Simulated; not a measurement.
The system is GdSF.

```
CELL_PARAMETERS angstrom
3.82970 0.00000 0.00000
0.00000 3.82970 0.00000
0.00000 0.00000 6.85290
ATOMIC_POSITIONS crystal
Gd 0.00000 0.50000 0.77050
Gd 0.50000 0.00000 0.22950
S 0.00000 0.50000 0.35500
S 0.50000 0.00000 0.64500
F 0.50000 0.50000 0.00000
F 0.00000 0.00000 0.00000
```

```yaml
Program: an electronic-structure code
Task: single point
Functional: PBE
Potentials_or_basis: built-in PAW
Cutoff: "420 eV (not typed: the program's choice for these potentials)"
k_mesh: 7 × 7 × 4
Occupations: fermi-dirac, width 0.05 eV
Spin: collinear spin, ferromagnetic start
Starting_moments: "[7.0, 7.0, 0.0, 0.0, 0.0, 0.0] μB"
```

On this cell: pressure 2.1 GPa; largest force 0.092 eV/Å; net moment 14.00 μB per cell; site moments Gd +6.85; S -0.00; F +0.00 μB; band gap on the k mesh 1.09 eV, direct.

The same run follows on a disturbed copy (atoms moved at random, drawn with an rms of 0.05 Å):

```
Gd S F
1.0
     3.82970    0.00000    0.00000
     0.00000    3.82970    0.00000
     0.00000    0.00000    6.85290
Gd S F
2 2 2
Direct
  0.99110 0.49337 0.77737
  0.49793 0.99932 0.22003
  0.99930 0.50102 0.35551
  0.50172 0.00402 0.64321
  0.49327 0.49518 0.99251
  0.00895 0.98817 0.00218
```

Task: What does the disturbed cell give?

Result: The energy moves by +13.2 meV/atom; pressure 2.4 GPa; largest force 0.957 eV/Å; net moment 14.00 μB per cell; site moments Gd +6.83; S -0.00; F +0.01 μB; band gap on the k mesh 1.06 eV, direct.

Forces on the atoms (eV/Å):
```
Gd   0.185  0.105 -0.933
Gd   0.086 -0.026  0.911
S   -0.019 -0.043 -0.145
S   -0.119 -0.167  0.006
F    0.139 -0.017  0.265
F   -0.272  0.148 -0.104
```

Stress tensor (GPa, compression positive):
```
 1.95  0.05 -0.09
 0.05  2.19 -0.03
-0.09 -0.03  3.01
```

Caveats: odd divisions of the mesh miss points on the zone boundary, where band edges often lie, so the gap on the mesh can be too wide; spin-orbit coupling is left out, which moves the levels of the heavy elements; without U or exact exchange the f levels are misplaced, which can shift volumes.

A k mesh can miss the band edges.

Timing: of two timed runs behind this (PBE single point; inputs of 6 atoms), the shorter needed 15 s of wall time and the longer 2.4 min, on 2 threads of Arm Neoverse V2. Launch command: `dft run input.yaml --threads 2 --pin off --max-ram 5120MiB --backend cpu --events-out ev --progress --plain --runs-dir out`. The hosts were shared with other jobs. The program was a development build.
